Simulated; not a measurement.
# CaSe: optics and the fine band structure

What do the bands imply for light and for carriers? Levels are solved on a fine mesh after the ground state. Runs: unnamed-code LAPW in place of Elk (LAPW).

The COD entry's cell or inner coordinates are ideal or old and differ from later refinements, so a difference from it is no clean test against experiment.

Computed with the unnamed code (DFT LDA, all-electron LAPW, scalar-relativistic unless said, unless a step's input says otherwise).

**Experimental background.**

A printed reference work, monograph, original work of 1988 reports, for a bulk crystal of CaSe at 2 K: band gap 3.85 eV (indirect).

How close the calculation comes is told below.

## 1. The structure to begin with

The structure is cubic, space group Fm-3m (No. 225). The conventional cell has a = 5.912 Å, b = 5.912 Å, c = 5.912 Å, α = 90.00°, β = 90.00°, γ = 90.00°. Ca (site symmetry m-3m) is surrounded by 6 Se at 2.96 Å. Se (site symmetry m-3m) is surrounded by 6 Ca at 2.96 Å.

Structure file:

```cif
data_structure
_symmetry_space_group_name_H-M 'Fm-3m'
_symmetry_Int_Tables_number 225
_cell_length_a 5.9120
_cell_length_b 5.9120
_cell_length_c 5.9120
_cell_angle_alpha 90.000
_cell_angle_beta 90.000
_cell_angle_gamma 90.000
_cell_volume 206.63
loop_
_atom_site_label
_atom_site_type_symbol
_atom_site_symmetry_multiplicity
_atom_site_Wyckoff_symbol
_atom_site_fract_x
_atom_site_fract_y
_atom_site_fract_z
_atom_site_occupancy
Ca1 Ca 4 a 0.00000 0.00000 0.00000 1
Se1 Se 4 b 0.50000 0.00000 0.00000 1
```

Cartesian axes are those of the input's lattice vectors. The structure goes back to a database entry.

## 2. unnamed-code LAPW in place of Elk, fine mesh, LAPW

input.yaml reads:

```yaml
crystal:
  lattice:
    - [0.0, 2.956, 2.956]
    - [2.956, 0.0, 2.956]
    - [2.956, 2.956, 0.0]
  atoms:
    - { symbol: Ca, position: [0.0, 0.0, 0.0] }
    - { symbol: Se, position: [0.5, 0.5, 0.5] }
kpoints:
  mp_grid: { grid: [8, 8, 8] }
scf:
  occupations: { method: fixed }
hamiltonian:
  xc: lda
  pseudopotentials: { kind: all_electron, lapw: { basis_error: 0.001 } }
output:
  forces: true
  stress: true
  eigenvalues: true
  eigenstates:
    nscf_kmesh: { grid: [16, 16, 16] }
    de_dk: true
    e_range: [-9, 11.87944]
  optics:
    e_range: [0, 20]
    de: 0.2
    sigma: 0.15
    bands: { spectra_wanted_up_to: 20 }
    nscf_kmesh: { grid: [16, 16, 16] }
checkpoint:
  write: ck
  write_wavefunctions: false
```

Launch:

```bash
$ dft run input.yaml --threads 1 --pin off --max-ram 3072MiB --backend cpu --events-out ev --progress --plain --runs-dir out
```

Output:

```text
LAPW: plane waves up to 6.685 Å⁻¹, error target 1.0e-3 eV per atom; small_component_spin mean_spin; Ca in spheres of 1.468 Å, 10 of its electrons in bands, Dirac shells []; Se in spheres of 1.488 Å, 24 of its electrons in bands, Dirac shells [] (how accurate: hamiltonian.pseudopotentials.lapw.basis_error, Limitations)
Engine: dft
Pseudopotentials: kind: all_electron
Pseudopotential: Ca, LAPW, valence charge 10, lapw/all_electron/scalar/gaussian/Ca, Koelling and Harmon's equation, gaussian nucleus
Pseudopotential: Se, LAPW, valence charge 24, lapw/all_electron/scalar/gaussian/Se, Koelling and Harmon's equation, gaussian nucleus
Functional definition: SPW92
  exchange = slater_x
  correlation = pw_c
davidson cushion auto → on  (no smearing: the cushion is to keep the highest requested band from converging to the state above it; pin scf.eigensolver.cushion to override)
Crystal: 2 atoms, lattice volume = 51.659 Å³
Basis set: ecut = 170.25068190371678 eV, 259 PW (Γ), exchange–correlation at level 2
Bands: 21, of which v1, the nominal top of the filled ones, is band 17 counted from 1 (16 counted from 0)
Symmetry: 48 space group operations
Space group: Fm-3m (ITA 225), of the structure as read, at distance tolerance 3.7e-5 Å
k-points: 29 of 512
Non-local potential: Ca, projectors of the file, none
Non-local potential: Se, projectors of the file, none
Initial density: superposition of atomic densities (chi_scale 0.1, normalization cell, long waves kept (reshape's long-wave potential 0.00 eV rms))
Initial wavefunctions: plane waves of lowest kinetic energy (no species holds an atomic orbital)
Functional: x = slater, c = lda
iter 1 solved again at ethr=1.43e-3 eV; its pass at ethr=1.00e-1 eV (dr2=4.85e-1 eV) is discarded
SCF iter   1: F=—  HF=-84514.623225 eV  |F-HF|=—  |Δ(HF+E_count)|=         —  Δρ=2.17e-2  dr2=4.85e-1  ethr=1.43e-3  ⟨swp⟩=2.0  Hψ=4003  notcnv=0
preconditioner: auto → none  [insulator: Δε(μ)=2.421 eV  Ē_g=9.231 eV  n_scr=14 (ndim 8)  ℏωp=14.6 eV  f_vac=0.000  ε∞_Penn≈3.5]
iter 2 solved again at ethr=4.85e-5 eV; its pass at ethr=1.43e-3 eV (dr2=1.65e-2 eV) is discarded
SCF iter   2: F=—  HF=-84514.477903 eV  |F-HF|=—  |Δ(HF+E_count)|=   1.45e-1  Δρ=5.08e-3  dr2=1.65e-2  ethr=4.85e-5  ⟨swp⟩=2.0  Hψ=3369  notcnv=0
SCF iter   3: F=—  HF=-84514.469289 eV  |F-HF|=—  |Δ(HF+E_count)|=   8.61e-3  Δρ=3.39e-3  dr2=1.07e-2  ethr=4.84e-5  ⟨swp⟩=3.0  Hψ=2108  notcnv=0
SCF iter   4: F=—  HF=-84514.468479 eV  |F-HF|=—  |Δ(HF+E_count)|=   8.10e-4  Δρ=4.59e-4  dr2=1.30e-4  ethr=3.15e-5  ⟨swp⟩=2.1  Hψ=2003  notcnv=0
SCF iter   5: F=—  HF=-84514.468492 eV  |F-HF|=—  |Δ(HF+E_count)|=   1.32e-5  Δρ=5.15e-5  dr2=9.14e-7  ethr=3.81e-7  ⟨swp⟩=2.9  Hψ=2033  notcnv=0
SCF iter   6: F=—  HF=-84514.468492 eV  |F-HF|=—  |Δ(HF+E_count)|=   2.50e-8  Δρ=1.73e-5  dr2=9.94e-8  ethr=2.69e-9  ⟨swp⟩=3.0  Hψ=2150  notcnv=0
SCF iter   7: F=—  HF=-84514.468492 eV  |F-HF|=—  |Δ(HF+E_count)|=   5.84e-8  Δρ=1.50e-6  dr2=6.05e-10  ethr=2.92e-10  ⟨swp⟩=3.0  Hψ=2155  notcnv=0
SCF iter   8: F=-84514.468492 eV  HF=-84514.468492 eV  |F-HF|=2.91e-11  |Δ(HF+E_count)|=  9.02e-10  Δρ=8.79e-8  dr2=4.70e-12  ethr=3.34e-12 (applied; sched 1.78e-12)  ⟨swp⟩=3.0  Hψ=2166  notcnv=0
SCF 1 converged in 8 iterations: F = -84514.468492 eV  dr2 = 4.70e-12
NSCF: frozen V_eff on 145 k-points
the basis was enlarged: its passes take 4.9 MiB over the memory plan, 1 of 1 planned eigensolver slots
NSCF: frozen V_eff on 145 k-points
SCF converged after 8 iterations
Free energy (F): -84514.468492 eV
Harris-Foulkes:  -84514.468492 eV  (|F-HF|=2.91e-11)
Internal energy: -84514.468492 eV  (E = F + TS)
E sigma→0 (E₀):  -84514.468492 eV
Fermi energy:    7.344045 eV
--- Per-component energies (eV) ---
  E_band       = -1727.839823
  E_kinetic    = 86184.705630
  E_xc         = -3249.311827
  E_electrostatic = -167449.862295  (all electrons and nuclei)
  E_smearing   = -0.000000  (= −TS)
  E_closure    = 0.000000  (closes the sum)
  E_atoms      = -84503.907673  (free atoms, spherical and without spin; not in F)
  Σ components = -84514.468492   (vs F -84514.468492, Δ=0.00e0)
  Basis errors (estimates in eV, not in F): energy 3.7e-4 per atom: plane waves 3.5e-4 (1.9e-4 summed), levels above the bands 0.0e0, relativity 1.5e-9, radial functions 1.8e-5, core shells 6.6e-7; eigenvalues (radial functions only) 1.2e-6; not estimated: angular momenta, meshes, grids; target (lapw.basis_error) 1.0e-3; muffin-tin radii Ca 1.468 Å, Se 1.488 Å
--- Forces (eV/Å), atoms counted from 1 ---
  atom   1  Ca    -0.00000000     0.00000000    -0.00000000
  atom   2  Se     0.00000000    -0.00000000     0.00000000
  max |Σ_I F_I| component: 6.00e-31 eV/Å
--- Stress (GPa, compression-positive) ---
       -3.119323       0.000000       0.000000
        0.000000      -3.119323       0.000000
        0.000000       0.000000      -3.119323
  P = ⅓ Tr σ = -3.1193 GPa (-31.193 kbar)
--- Band table (eV; the first three rows and the last of 29) ---
  k-point 0: bands = ["-197.8985", "-137.9353", "-137.9353", "-137.9353", "-38.7004", "-38.7004", "-38.6947", "-38.6947", "-38.6947", "-32.0163", "-13.2484", "-13.2484", "-13.2484", "-4.5301", "7.3440", "7.3440", "7.3440", "10.4393", "10.9005", "10.9005", "10.9005"]
  k-point 1: bands = ["-197.8985", "-137.9353", "-137.9353", "-137.9353", "-38.7004", "-38.7004", "-38.6947", "-38.6947", "-38.6947", "-32.0152", "-13.2667", "-13.2496", "-13.2496", "-4.4366", "6.5447", "7.0963", "7.0963", "10.7745", "11.1141", "11.1141", "11.4814"]
  k-point 2: bands = ["-197.8985", "-137.9353", "-137.9353", "-137.9353", "-38.7004", "-38.7004", "-38.6947", "-38.6946", "-38.6946", "-32.0126", "-13.3103", "-13.2524", "-13.2524", "-4.1995", "5.2889", "6.6249", "6.6249", "10.9059", "11.6332", "11.6332", "12.9106"]
  k-point 28: bands = ["-197.8985", "-137.9353", "-137.9353", "-137.9353", "-38.7006", "-38.7004", "-38.6946", "-38.6946", "-38.6945", "-32.0063", "-13.3098", "-13.3098", "-13.2906", "-3.8637", "5.3360", "5.3360", "5.6342", "11.6071", "11.6071", "12.4507", "12.9593"]
--- Fermi surface from the table of eigenstates not read: on its mesh, or on one of the eight of every second point, the electrons fill whole bands (an insulator's do; a metal wants a denser output.eigenstates.nscf_kmesh) ---
```

It took 99 s on 1 thread of Arm Neoverse V1, shared host; peak memory 0.36 GiB.

Dielectric function (mesh 16×16×16, lines of 0.15 eV; smoothed further over energy, so single values depart from the program's file; independent particles, no excitons); n, R and the loss function are for light polarised along x:

```
E (eV)  Re εxx  Im εxx     n      R   loss
   1.0    6.70    0.00  2.59  0.196  0.000
   1.8    7.43    0.00  2.73  0.214  0.000
   2.6    9.67    0.68  3.11  0.264  0.007
   3.4   10.42    5.55  3.33  0.315  0.040
   4.2    6.99    7.83  2.96  0.321  0.071
   5.0    4.62    8.44  2.67  0.331  0.091
   5.8    1.82    8.64  2.31  0.361  0.111
   6.6   -0.17    7.46  1.91  0.378  0.134
   7.4   -2.50    5.76  1.37  0.451  0.146
   8.2   -2.22    3.25  0.93  0.454  0.210
   9.0   -1.47    1.63  0.60  0.452  0.338
   9.8   -0.29    1.64  0.83  0.232  0.592
  10.6   -0.16    2.03  0.97  0.221  0.489
  11.4   -0.84    2.04  0.82  0.320  0.419
  12.2   -0.81    0.91  0.45  0.419  0.616
  13.0   -0.28    0.69  0.48  0.289  1.234
  13.8   -0.06    0.68  0.56  0.202  1.458
  14.6    0.05    0.54  0.54  0.174  1.826
  15.4    0.17    0.51  0.59  0.129  1.784
  16.2    0.35    0.43  0.67  0.073  1.404
  17.0    0.28    0.46  0.64  0.092  1.580
  17.8    0.40    0.27  0.66  0.055  1.167
  18.6    0.49    0.20  0.72  0.034  0.706
  19.4    0.64    0.14  0.80  0.014  0.320
```

On the fine mesh the gap is 1.875 eV and the least direct gap 2.817 eV.

## 3. unnamed-code LAPW in place of Elk, band extrema, LAPW

input.yaml reads:

```yaml
crystal:
  lattice:
    - [0.0, 2.956, 2.956]
    - [2.956, 0.0, 2.956]
    - [2.956, 2.956, 0.0]
  atoms:
    - { symbol: Ca, position: [0.0, 0.0, 0.0] }
    - { symbol: Se, position: [0.5, 0.5, 0.5] }
kpoints:
  mp_grid: { grid: [8, 8, 8] }
scf:
  occupations: { method: fixed }
hamiltonian:
  xc: lda
  pseudopotentials: { kind: all_electron, lapw: { basis_error: 0.001 } }
output:
  eigenstates:
    kpoints:
      - [0.0, -0.5, -0.5]
      - [0.0, -0.49764769, -0.49764769]
      - [0.0, -0.49529538, -0.49529538]
      - [0.0, -0.49059076, -0.49059076]
      - [0.00235231, -0.5, -0.49764769]
      - [0.00470462, -0.5, -0.49529538]
      - [0.00940924, -0.5, -0.49059076]
      - [0.00235231, -0.49764769, -0.5]
      - [0.00470462, -0.49529538, -0.5]
      - [0.00940924, -0.49059076, -0.5]
      - [0.001663334, -0.498336666, -0.496673331]
      - [0.003326669, -0.496673331, -0.493346662]
      - [0.006653338, -0.493346662, -0.486693325]
      - [0.003326669, -0.498336666, -0.498336666]
      - [0.006653338, -0.496673331, -0.496673331]
      - [0.013306675, -0.493346662, -0.493346662]
      - [0.002716214, -0.497283786, -0.497283786]
      - [0.005432427, -0.494567573, -0.494567573]
      - [0.010864855, -0.489135145, -0.489135145]
      - [-0.000960327, -0.500960327, -0.498079347]
      - [-0.001920653, -0.501920653, -0.496158694]
      - [-0.003841306, -0.503841306, -0.492317388]
      - [0.0, 0.0, 0.0]
      - [0.0, 0.00235231, 0.00235231]
      - [0.0, 0.00470462, 0.00470462]
      - [0.0, 0.00940924, 0.00940924]
      - [0.00235231, 0.0, 0.00235231]
      - [0.00470462, 0.0, 0.00470462]
      - [0.00940924, 0.0, 0.00940924]
      - [0.00235231, 0.00235231, 0.0]
      - [0.00470462, 0.00470462, 0.0]
      - [0.00940924, 0.00940924, 0.0]
      - [0.001663334, 0.001663334, 0.003326669]
      - [0.003326669, 0.003326669, 0.006653338]
      - [0.006653338, 0.006653338, 0.013306675]
      - [0.002716214, 0.002716214, 0.002716214]
      - [0.005432427, 0.005432427, 0.005432427]
      - [0.010864855, 0.010864855, 0.010864855]
      - [-0.000960327, -0.000960327, 0.001920653]
      - [-0.001920653, -0.001920653, 0.003841306]
      - [-0.003841306, -0.003841306, 0.007682612]
    de_dk: true
    e_range: [-3, 4.874947356936]
checkpoint:
  read: ck
  post_process_only: true
```

Launch:

```bash
$ dft run input.yaml --threads 1 --pin off --max-ram 3072MiB --backend cpu --events-out ev --progress --plain --runs-dir out
```

Output:

```text
LAPW: plane waves up to 6.685 Å⁻¹, error target 1.0e-3 eV per atom; small_component_spin mean_spin; Ca in spheres of 1.468 Å, 10 of its electrons in bands, Dirac shells []; Se in spheres of 1.488 Å, 24 of its electrons in bands, Dirac shells [] (how accurate: hamiltonian.pseudopotentials.lapw.basis_error, Limitations)
[... 7 set-up lines as earlier in the session ...]
Crystal: 2 atoms, lattice volume = 51.659 Å³
Basis set: ecut = 170.25068190371678 eV, 259 PW (Γ), exchange–correlation at level 2
Bands: 21, of which v1, the nominal top of the filled ones, is band 17 counted from 1 (16 counted from 0)
[... 2 set-up lines as earlier in the session ...]
k-points: 29 of 512
[... 2 set-up lines as earlier in the session ...]
Initial density: read from a saved state, or passed on in memory by an earlier SCF of this step, an earlier step, the calling program or the single point that the run made first
Stability of the state it starts from, as read at its close in the unpolarized treatment: not read negative (Ritz values of 1 − χ₀K, real part plus size of imaginary part, from 0.98 to 1.0, by its mixing steps under the symmetry group of the SCF that read it)
[... 2 set-up lines as earlier in the session ...]
NSCF: frozen V_eff on 29 k-points
SCF 1: post-processed at a frozen density
NSCF: frozen V_eff on 41 k-points
post-processed at a frozen density (a non-self-consistent diagonalisation pass)
Frozen density: held to its close (this run's Kohn–Sham map moves it by 1.001 times the closing residual that it is held to, a close tighter than 2.5e-8 e/Å³ being held as that figure; up to 4 times is held)
Free energy (F): -84514.468492 eV
Harris-Foulkes:  -84514.468492 eV  (|F-HF|=1.46e-11)
Internal energy: -84514.468492 eV  (E = F + TS)
E sigma→0 (E₀):  -84514.468492 eV
Fermi energy:    7.344045 eV
--- Per-component energies (eV) ---
  E_band       = -1727.839823
  E_kinetic    = 86184.705628
  E_xc         = -3249.311827
  E_electrostatic = -167449.862293  (all electrons and nuclei)
  E_smearing   = -0.000000  (= −TS)
  E_closure    = 0.000000  (closes the sum)
  E_atoms      = -84503.907673  (free atoms, spherical and without spin; not in F)
  Σ components = -84514.468492   (vs F -84514.468492, Δ=0.00e0)
--- Band table (eV; the first three rows and the last of 29) ---
  k-point 0: bands = ["-197.8985", "-137.9353", "-137.9353", "-137.9353", "-38.7004", "-38.7004", "-38.6947", "-38.6947", "-38.6947", "-32.0163", "-13.2484", "-13.2484", "-13.2484", "-4.5301", "7.3440", "7.3440", "7.3440", "10.4393", "10.9005", "10.9005", "10.9005"]
  k-point 1: bands = ["-197.8985", "-137.9353", "-137.9353", "-137.9353", "-38.7004", "-38.7004", "-38.6947", "-38.6947", "-38.6947", "-32.0152", "-13.2667", "-13.2496", "-13.2496", "-4.4366", "6.5447", "7.0963", "7.0963", "10.7745", "11.1141", "11.1141", "11.4814"]
  k-point 2: bands = ["-197.8985", "-137.9353", "-137.9353", "-137.9353", "-38.7004", "-38.7004", "-38.6947", "-38.6946", "-38.6946", "-32.0126", "-13.3103", "-13.2524", "-13.2524", "-4.1995", "5.2889", "6.6249", "6.6249", "10.9059", "11.6332", "11.6332", "12.9106"]
  k-point 28: bands = ["-197.8985", "-137.9353", "-137.9353", "-137.9353", "-38.7006", "-38.7004", "-38.6946", "-38.6946", "-38.6945", "-32.0063", "-13.3098", "-13.3098", "-13.2906", "-3.8637", "5.3360", "5.3360", "5.6342", "11.6071", "11.6071", "12.4507", "12.9593"]
```

Wall time 6.3 s (1 thread of Arm Neoverse V1, shared host); peak memory 0.24 GiB.

Band extrema and masses (electron masses, negative for holes; branches count from the edge):

```
      side  k  valleys  level (eV)  direction  branch    mass
conduction  X        3       1.875        100       1   1.425
conduction  X        3       1.875        010       1   0.278
conduction  X        3       1.875        001       1   0.278
conduction  X        3       1.875        110       1   0.465
conduction  X        3       1.875        111       1   0.380
   valence  Γ        1       0.000        100       1  -0.922
   valence  Γ        1       0.000        100       2  -0.922
   valence  Γ        1       0.000        100       3  -0.168
   valence  Γ        1       0.000        010       1  -0.922
   valence  Γ        1       0.000        010       2  -0.922
   valence  Γ        1       0.000        010       3  -0.168
   valence  Γ        1       0.000        001       1  -0.922
   valence  Γ        1       0.000        001       2  -0.922
   valence  Γ        1       0.000        001       3  -0.168
   valence  Γ        1       0.000        110       1  -0.922
   valence  Γ        1       0.000        110       2  -0.633
   valence  Γ        1       0.000        110       3  -0.183
   valence  Γ        1       0.000        111       1  -0.706
   valence  Γ        1       0.000        111       2  -0.706
   valence  Γ        1       0.000        111       3  -0.189
```

## 4. All runs together

| run | mesh | gap (eV) | direct gap (eV) | ε∞ (xx) |
| --- | --- | --- | --- | --- |
| unnamed-code LAPW in place of Elk, LAPW | 16×16×16 | 1.875 | 2.817 | 6.43 |

## 5. Outcome

```
                         quantity             value
                       gap (LAPW)           1.87 eV
                 least direct gap           2.82 eV
                  ε∞ (xx, yy, zz)  6.43, 6.43, 6.43
peak of the loss function along x           15.6 eV
```

The gap is 1.87 eV, indirect; absorption without phonons starts at 2.82 eV. It is a Kohn-Sham gap, and the spectra are not shifted. Measured gap of CaSe: 3.85 eV (indirect; 2 K; a printed reference work, monograph, original work of 1988). This calculation gives 1.87 eV (-51.3 %). So large a miss can be the level of theory's own, or it may mean another phase, state or a wrong row. The calculation has no temperature and no spin-orbit coupling. The spectra hold no excitons and no local fields. Cautions: no spin-orbit coupling on heavy atoms; semilocal gaps are low, and what follows the gap (onsets, screening, light masses) shifts with it.
